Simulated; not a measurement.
**Defect calculation, host AlN**

Method: DFT PBE, scalar-relativistic, plane waves, PAW. Run with 420 eV cutoff, 3×3×3 k-mesh, Gaussian smearing of 0.01 eV, collinear spin.

Host crystal, relaxed:

```
Al N
1.0
     3.13021    0.00000    0.00000
    -1.56510    2.71084    0.00000
     0.00000    0.00000    5.01804
Al N
2 2
Direct
  0.66667 0.33333 0.49923
  0.33333 0.66667 0.99923
  0.66667 0.33333 0.88077
  0.33333 0.66667 0.38077
```

Supercell of 36 atoms, rows in host cell vectors: 1 -1 -1; -2 -1 -1; 1 2 -1. Atoms relax at the host's cell from a start displaced at random by 0.06 Å near the defect, so other minima may exist. The cell is small, so energies carry finite-size errors of tenths of an eV. The host's Kohn–Sham gap is 4.03 eV. Atoms are taken from and returned to the elements' standard states. Charged cells are corrected for image charges with the computed static dielectric tensor (mean 8.8) and aligned with the host's potential at far atoms (alignment terms reach 0.24 eV). No band-filling term is added, and the Fermi level counts from the host's valence band top.

The defect is a foreign atom on an Al site at (0.667, 0.333, 0.499) of the host cell.

| charge | E_f at the valence band top (eV) | over the neutral state (eV) | moment (μB) | largest move (Å) | atoms near the site |
| --- | --- | --- | --- | --- | --- |
| 0 | 3.86 | 0.00 | 5.00 | 0.06 | 3 N at 1.96 Å, 1 N at 1.97 Å |
| -1 | 6.61 | 2.75 | 4.00 | 0.15 | 1 N at 2.01 Å, 2 N at 2.03 Å, 1 N at 2.06 Å |

Among the charges computed the stable one is 0 at the valence band top, changing to -1 at 2.75 eV.

Which element is it? Judge by the nearest distance in charge 0 and covalent radii.
A. K
B. Fe
C. Nb
D. Tl
E. Ti

B. The nearest neighbour is N at 1.96 Å, and the summed covalent radii with N are 2.03 Å for Fe, 2.74 Å for K, 2.35 Å for Nb, 2.31 Å for Ti, 2.16 Å for Tl, so Fe fits best. Bonds can miss such sums by a tenth of an ångström or more.

Cost: 3 runs of about 18 core-minutes in all, on AMD EPYC 9R45 (Zen 5) (shared hosts).